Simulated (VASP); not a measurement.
# Ta2C (P-3m1) in VASP: notebook

Runs on Ta2C. Level: PBE. Tasks: relaxation of cell and atoms.

All numbers are computed with VASP 6.6.1; they aren't measurements. Logs are shortened: lines on timing, memory, paths and dates and some standing lists are left out, and cuts for length are marked.

### Step 1. The crystal as given

It takes space group P-3m1 (No. 164, trigonal). Conventional cell: a = 3.106 Å, b = 3.106 Å, c = 4.946 Å, α = 90.00°, β = 90.00°, γ = 120.00°. Ta (site symmetry 3m) is surrounded by 3 C at 2.18 Å. Around C (site symmetry -3m) lie 6 Ta at 2.18 Å.

### Step 2. Relaxation of cell and atoms, PBE

INCAR reads:

```
SYSTEM = Ta2C
PREC     = Accurate       ! precision mode
ENCUT    = 520            ! plane-wave cutoff, eV
EDIFF    = 1E-6           ! SCF threshold, eV
ISMEAR   = 0              ! smearing method
SIGMA    = 0.1            ! smearing width, eV
LREAL    = .FALSE.        ! projectors in reciprocal space
LASPH    = .TRUE.         ! aspherical terms in the spheres
NELM     = 120            ! most SCF steps
ALGO     = Normal         ! electronic algorithm
ISIF     = 3              ! what is computed and relaxed
LWAVE    = .FALSE.        ! write WAVECAR
LCHARG   = .FALSE.        ! write CHGCAR
GGA      = PE             ! functional
IBRION   = 2              ! ionic algorithm
NSW      = 90             ! ionic steps
EDIFFG   = -0.01          ! ionic threshold
```

KPOINTS reads:

```
regular mesh
0
G
  13 13 7
  0 0 0
```

POSCAR reads:

```
Ta2C
1.0
    3.1059000000      0.0000000000      0.0000000000
   -1.5529500000      2.6897883000      0.0000000000
    0.0000000000      0.0000000000      4.9464000000
Ta C
2 1
Direct
    0.3333333300      0.6666666700      0.2520100000
    0.6666666700      0.3333333300      0.7479900000
    0.0000000000      0.0000000000      0.0000000000
```

Potentials or basis: VASP PAW PBE potentials, release 64 (Ta_pv, C).

Run with:

```sh
$ cat potpaw_PBE.64/Ta_pv/POTCAR potpaw_PBE.64/C/POTCAR > POTCAR
$ mpirun -np 1 vasp_std > vasp.out
```

OUTCAR:

```text
SYSTEM = Ta2C
   PREC = Accurate
   ENCUT = 520
   EDIFF = 1E-6
   ISMEAR = 0
   LREAL = .FALSE.
   LASPH = .TRUE.
   NELM = 120
   ISIF = 3
   GGA = PE
   IBRION = 2
   NSW = 90
   EDIFFG = -0.01

 ion  position               nearest neighbor table
   1  0.333  0.667  0.252-   3 2.18   3 2.18   3 2.18   2 3.04   2 3.04   2 3.04   2 3.07   2 3.07
                             2 3.07
   2  0.667  0.333  0.748-   3 2.18   3 2.18   3 2.18   1 3.04   1 3.04   1 3.04   1 3.07   1 3.07
                             1 3.07
   3  0.000  0.000  0.000-   1 2.18   2 2.18   1 2.18   2 2.18   2 2.18   1 2.18

  LATTYP: Found a hexagonal cell.
 ALAT       =     3.1059000000
 C/A-ratio  =     1.5925818603

  Lattice vectors:

 A1 = (   3.1059000000,   0.0000000000,   0.0000000000)
 A2 = (  -1.5529500000,   2.6897883000,   0.0000000000)
 A3 = (   0.0000000000,   0.0000000000,   4.9464000000)

Analysis of symmetry for initial positions (statically):
=====================================================================
 Subroutine PRICEL returns:
 Original cell was already a primitive cell.

 Routine SETGRP: Setting up the symmetry group for a
 hexagonal supercell.

 Subroutine GETGRP returns: Found 12 space group operations
 (whereof 12 operations were pure point group operations)
 out of a pool of 24 trial point group operations.

The static configuration has the point symmetry D_3d.

Analysis of symmetry for dynamics (positions and initial velocities):
=====================================================================
 Subroutine PRICEL returns:
 Original cell was already a primitive cell.

 Routine SETGRP: Setting up the symmetry group for a
 hexagonal supercell.

 Subroutine GETGRP returns: Found 12 space group operations
 (whereof 12 operations were pure point group operations)
 out of a pool of 24 trial point group operations.

The dynamic configuration has the point symmetry D_3d.

 Subroutine INISYM returns: Found 12 space group operations
 (whereof 12 operations are pure point group operations),
 and found     1 'primitive' translations

----------------------------------------------------------------------------------------

                                     Primitive cell

  volume of cell :      41.3233
[... 100 lines left out ...]
   TEBEG  =    0.0;   TEEND  =   0.0 temperature during run
   PSTRESS=    0.0 pullay stress
   NELECT =      26.0000    total number of electrons
   NUPDOWN=      -1.0000    fix difference up-down
   EMIN   =  10.00;   EMAX   =-10.00  energy-range for DOS
   EFERMI =   0.00;   METHOD = LEGACY
   ISMEAR =     0;   SIGMA  =   0.10  broadening in eV -4-tet -1-fermi 0-gaus
   EFERMI_NEDOS =   21; number of points for ismear=-14 and -15
   IALGO  =     38    algorithm
   IMIX   =      4    mixing-type and parameters
     AMIX     =   0.40;   BMIX     =  1.00
     AMIX_MAG =   1.60;   BMIX_MAG =  1.00
  volume/ion in A,a.u.               =      13.77        92.95
  Fermi-wavevector in a.u.,A,eV,Ry     =   1.402817  2.650940 26.774843  1.967895
  Thomas-Fermi vector in A             =   2.525541
   LORBIT       =      0    0 simple, 1 ext, 2 COOP (PROOUT), +10 PAW based schemes
   GGA     = PE    functional components
   LHFCALC =     F    Hartree Fock is set to
   AEXX    =    0.0000 exact exchange contribution
   IVDW    =     0    specifies the selected vdW correction
   LEPSILON=     F    determine dielectric tensor
   LRPA    =     F    only Hartree local field effects (RPA)
 conjugate gradient relaxation of ions
 non-spin polarized calculation
 Gauss-broadening in eV      SIGMA  =   0.10
  energy-cutoff  :      520.00
  volume of cell :       41.32
 maximum number of plane-waves:      1124
 NGX is ok and might be reduce to    24
   NGX = 11   NGY = 11   NGZ = 19

--------------------------------------- Ionic step        1  -------------------------------------------

 number of electron      26.0000001 magnetization

 Free energy of the ion-electron system (eV)
  ---------------------------------------------------
  ext. energy  EPLUGINS =         0.00000000
  ---------------------------------------------------
  free energy    TOTEN  =       -34.66498609 eV

  energy without entropy =      -34.66176043  energy(sigma->0) =      -34.66337326

------------------------ aborting loop because EDIFF is reached ----------------------------------------

  FORCE on cell =-STRESS in cart. coord.  units (eV):
  Direction    XX          YY          ZZ          XY          YZ          ZX
  --------------------------------------------------------------------------------------
  -------------------------------------------------------------------------------------
  Total        1.1992663      1.1992663      1.0291939      0.0000000      0.0000000      0.0000000
  in kB       46.4976933     46.4976932     39.9036817      0.0000000      0.0000000      0.0000000
  external PRESSURE =      44.2996894 kB  Pullay stress =       0.0000000 kB
[... 172 lines left out ...]
--------------------------------------- Ionic step        6  -------------------------------------------

 number of electron      25.9999998 magnetization

 Free energy of the ion-electron system (eV)
  ---------------------------------------------------
  ext. energy  EPLUGINS =         0.00000000
  ---------------------------------------------------
  free energy    TOTEN  =       -34.67455724 eV

  energy without entropy =      -34.67150224  energy(sigma->0) =      -34.67302974

 E-fermi :   6.4613     XC(G=0): -12.6930

 val. band max:        6.4550094605   @ k =   0.0000   0.0000   0.0000
 cond. band min:       6.4623493069   @ k =   0.0000   0.0769   0.2857
 fundamental gap:      0.0073398464
 Fermi energy:         6.4613246714

 k-point     1 :       0.0000    0.0000    0.0000
  band No.  band energies     occupation
      1     -28.4325      2.00000
      2     -27.7999      2.00000
      3     -27.7999      2.00000
      4     -27.6929      2.00000
      5     -27.6929      2.00000
      6     -27.6060      2.00000
[... 457 lines left out ...]
      4     -27.7359      2.00000
      5     -27.7035      2.00000
      6     -27.6466      2.00000
[... 9 lines left out ...]
     16       7.8263      0.00000
     17       8.9115      0.00000

 [... further k-points ...]

------------------------ aborting loop because EDIFF is reached ----------------------------------------

  FORCE on cell =-STRESS in cart. coord.  units (eV):
  Direction    XX          YY          ZZ          XY          YZ          ZX
  --------------------------------------------------------------------------------------
  -------------------------------------------------------------------------------------
  Total        0.0071155      0.0071155      0.0020430      0.0000000     -0.0000000      0.0000000
  in kB        0.2718632      0.2718632      0.0780558      0.0000000     -0.0000000      0.0000000
  external PRESSURE =       0.2072607 kB  Pullay stress =       0.0000000 kB
[... 18 lines left out ...]
  FREE ENERGIE OF THE ION-ELECTRON SYSTEM (eV)
  ---------------------------------------------------
  free  energy   TOTEN  =       -34.6745572378 eV

  energy  without entropy=      -34.6715022374  energy(sigma->0) =      -34.67302974

 reached required accuracy - stopping structural energy minimisation
```

OSZICAR:

```text
N       E                     dE             d eps       ncg     rms          rms(c)
DAV:   1     0.196228338688E+03    0.19623E+03   -0.15342E+04  4284   0.160E+03
DAV:   2    -0.315869001178E+02   -0.22782E+03   -0.22544E+03  5059   0.421E+02
DAV:   3    -0.387137956124E+02   -0.71269E+01   -0.70431E+01  5846   0.655E+01
[... 44 lines left out ...]
       N       E                     dE             d eps       ncg     rms          rms(c)
DAV:   1    -0.346745788469E+02   -0.26930E-04   -0.17808E-03  4290   0.364E-01    0.259E-02
DAV:   2    -0.346745629053E+02    0.15942E-04   -0.53773E-05  5555   0.647E-02    0.137E-02
DAV:   3    -0.346745573183E+02    0.55870E-05   -0.16761E-05  5749   0.281E-02    0.393E-03
DAV:   4    -0.346745572378E+02    0.80503E-07   -0.89386E-07  2366   0.813E-03
   6 F= -.34674557E+02 E0= -.34673030E+02  d E =-.926269E-04
```

Wall time 86 s (1 thread of Intel Xeon 6975P-C (Granite Rapids), shared host); peak memory 0.23 GiB.

What came out:

```
Free energy                            : -34.6746 eV
Relaxed volume                         : 13.98 Å³/atom
Relaxed cell                           : a = 3.124 Å, b = 3.124 Å, c = 4.963 Å, α = 90.00°, β = 90.00°, γ = 120.00°
Space group after relaxing (to 0.05 Å) : P-3m1 (No. 164)
Energy gained by relaxing              : 3.2 meV/atom
Ionic steps                            : 6
Pressure after relaxing                : 0.0 GPa
Largest force after relaxing           : 0.006 eV/Å
Band gap on the k mesh                 : none (metal or under the smearing width)
```

Forces on the atoms (eV/Å):
```
Ta   0.000  0.000  0.006
Ta   0.000  0.000 -0.006
C    0.000  0.000  0.000
```

The path:
```csv
step,energy change (eV),largest force (eV/Å),pressure (GPa),volume (Å³)
1,0.0000,0.2589,4.43,41.32
2,0.0533,0.5384,-10.52,43.64
3,-0.0095,0.0119,-0.11,41.96
4,-0.0095,0.0167,-0.03,41.94
5,-0.0096,0.0020,0.04,41.93
6,-0.0096,0.0061,0.02,41.93
```

Final structure:
```cif
data_structure
_symmetry_space_group_name_H-M 'P 1'
_symmetry_Int_Tables_number 1
_cell_length_a 3.1236
_cell_length_b 3.1236
_cell_length_c 4.9626
_cell_angle_alpha 90.000
_cell_angle_beta 90.000
_cell_angle_gamma 120.000
_cell_volume 41.93
loop_
_atom_site_label
_atom_site_type_symbol
_atom_site_fract_x
_atom_site_fract_y
_atom_site_fract_z
_atom_site_occupancy
Ta1 Ta 0.33333 0.66667 0.25283 1
Ta2 Ta 0.66667 0.33333 0.74717 1
C1 C 0.00000 0.00000 0.00000 1
```

The run has no spin-orbit coupling, so splittings on Ta are missing. Zero-point motion and thermal expansion aren't in these numbers.

### Step 3. Relaxation of cell and atoms, PBE

This run uses another cell than the first one, of 13.98 Å³/atom, 1.015 times its volume.

INCAR, as its differences from that of step 2:

```diff
@@ -3,3 +3,3 @@
 ENCUT    = 520            ! plane-wave cutoff, eV
-EDIFF    = 1E-6           ! SCF threshold, eV
+EDIFF    = 1E-7           ! SCF threshold, eV
 ISMEAR   = 0              ! smearing method
@@ -15,3 +15,4 @@
 IBRION   = 2              ! ionic algorithm
-NSW      = 90             ! ionic steps
-EDIFFG   = -0.01          ! ionic threshold
+NSW      = 60             ! ionic steps
+EDIFFG   = -0.005         ! ionic threshold
+POTIM    = 0.3            ! step
```

KPOINTS is that of step 2.

POSCAR reads:

```
Ta2C                                    
1.0
    3.1236449878      0.0000000000      0.0000000000
   -1.5618224939      2.7051559102      0.0000000000
    0.0000000000     -0.0000000000      4.9626406653
  Ta              C             
     2     1
Direct
     0.3333333300000021    0.6666666699999979    0.2528308407129184
     0.6666666699999979    0.3333333300000021    0.7471691592870816
     0.0000000000000000    0.0000000000000000    0.0000000000000000
```

Potentials or basis: VASP PAW PBE potentials, release 64 (Ta_pv, C).

Run with:

```sh
$ cat potpaw_PBE.64/Ta_pv/POTCAR potpaw_PBE.64/C/POTCAR > POTCAR
$ mpirun -np 1 vasp_std > vasp.out
```

It took 41 s on 1 thread of Intel Xeon 6975P-C (Granite Rapids), shared host; peak memory 0.22 GiB.

It converged, with:

```
Free energy                            : -34.6748 eV
Relaxed volume                         : 13.98 Å³/atom
Relaxed cell                           : a = 3.124 Å, b = 3.124 Å, c = 4.963 Å, α = 90.00°, β = 90.00°, γ = 120.00°
Space group after relaxing (to 0.05 Å) : P-3m1 (No. 164)
Energy gained by relaxing              : 0.0 meV/atom
Ionic steps                            : 2
Pressure after relaxing                : 0.0 GPa
Band gap on the k mesh                 : none (metal or under the smearing width)
```

Final structure:
```
Ta C
1.0
     3.12392    0.00000    0.00000
    -1.56196    2.70539    0.00000
     0.00000    0.00000    4.96269
Ta C
2 1
Direct
  0.33333 0.66667 0.25287
  0.66667 0.33333 0.74713
  0.00000 0.00000 0.00000
```

Levels at points of the mesh, in eV from the Fermi level:
```tsv
k point	band 11	band 12	band 13	band 14	band 15	band 16
(0.00, 0.00, 0.00)	-3.11	-0.01	0.48	0.48	1.08	1.08
```

Spin-orbit coupling is left out, which matters for the levels of Ta.
